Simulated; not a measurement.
# Sb: the effect of functional

Crystal: Sb.

```
Sb
1.0
     3.10145    0.00000    0.00000
     0.00000    4.31834    0.00000
    -0.03865    0.00000    4.37628
Sb
2
Direct
  0.01139 0.25000 0.24117
  0.98861 0.75000 0.75883
```

This isn't the form of Sb at room conditions, which is rhombohedral.

The cell isn't the ideal one: volume scaled by 0.98.

Alike in all runs:

| Property | Result |
| --- | --- |
| Program | unnamed code |
| Task | single point |
| Potentials or basis | all-electron LAPW, scalar-relativistic |
| Basis error allowed | 0.001 eV/atom |
| k mesh | 9 × 6 × 6 |
| Occupations | fermi-dirac, width 0.05 eV |
| Spin | no spin polarisation |

```csv
functional,cutoff,pressure (GPa),largest force (eV/Å)
LDA,209 eV (chosen from the basis error),-2.3,0.05
PBEsol,208 eV (chosen from the basis error),-1.1,0.07
r2SCAN,208 eV (chosen from the basis error),?,?
```

What does the run with functional r2SCAN give?

Pressure 0.4 GPa; largest force 0.06 eV/Å.

Wall time of the runs with 2 atoms in the input: PBEsol single point, 30 s; r2SCAN single point, 36 s; LDA single point, 39 s. They ran on one thread of Intel Xeon at 2.7 GHz. The times give a sense of scale, and aren't a controlled comparison. The hosts were shared, so the times are rough. The program was a development build.
